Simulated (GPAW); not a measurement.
# BaSi2 in GPAW: convergence with density grid spacing (A)

Input of the first run (density grid spacing (A) 0.24); the others differ in this setting and in those tied to it:

The input run.py:

```python
from ase.dft.bandgap import bandgap
from ase.io import read, write
from ase.units import GPa
from gpaw import GPAW, PW, setup_paths

setup_paths.insert(0, '.')

atoms = read('POSCAR')

calc = GPAW(mode=PW(600),
            h=0.24,
            xc='PBEsol',
            kpts={'size': (6, 6, 4), 'gamma': True},
            occupations={'name': 'fermi-dirac', 'width': 0.05},
            nbands=19,
            convergence={'density': 1e-05, 'energy': 1e-05},
            maxiter=100,
            txt='gpaw.txt')
atoms.calc = calc
energy = atoms.get_potential_energy()
forces = atoms.get_forces()
stress = atoms.get_stress()
calc.write('gs.gpw')
write('result.traj', atoms)
print(f'Energy: {energy:.6f} eV')
print('Forces (eV/A):')
print(forces.round(4))
print('Stress (GPa):', (stress / GPa).round(3))
print('Fermi level:', round(calc.get_fermi_level(), 4), 'eV')
print(f'Gap: {bandgap(calc)[0]:.4f} eV, direct: {bandgap(calc, direct=True)[0]:.4f} eV')
```

Contents of POSCAR:

```
BaSi2
1.0
    4.0620253061      0.0000000000      0.0000000000
   -2.0310126531      3.5178171059      0.0000000000
    0.0000000000      0.0000000000      5.4091081100
Ba Si
1 2
Direct
    0.0000000000      0.0000000000      0.0000000000
    0.3333333333      0.6666666667      0.4357641500
    0.6666666667      0.3333333333      0.5642358500
```

Potentials or basis: PAW data sets generated in the run's folder for this functional, pw.

Run with:

```bash
$ gpaw-setup -f PBEsol Ba Si
$ OMP_NUM_THREADS=1 python run.py
```

The cell is a database's computed one.

Hardware: 1 thread of Arm Neoverse V1, on a shared host.

```csv
density grid spacing (A),"energy less the tightest run, at zero smearing (meV/atom)",SCF cycles,CPU time (s),peak memory (GiB)
0.24,-0.16,10,18,0.17
0.2,-0.15,10,21,0.17
0.17,-0.08,10,23,0.18
0.15,-0.04,10,33,0.2
0.13,-0.02,10,32,0.21
0.11,-0.01,10,65,0.26
0.09,0.00,10,110,0.35
```

Against the tightest run, the energy stays within 1 meV/atom from 0.24 on. The tightest run that finished is the yardstick and may itself not be fully converged.

Spin-orbit coupling is left out, which matters for the levels of Ba.
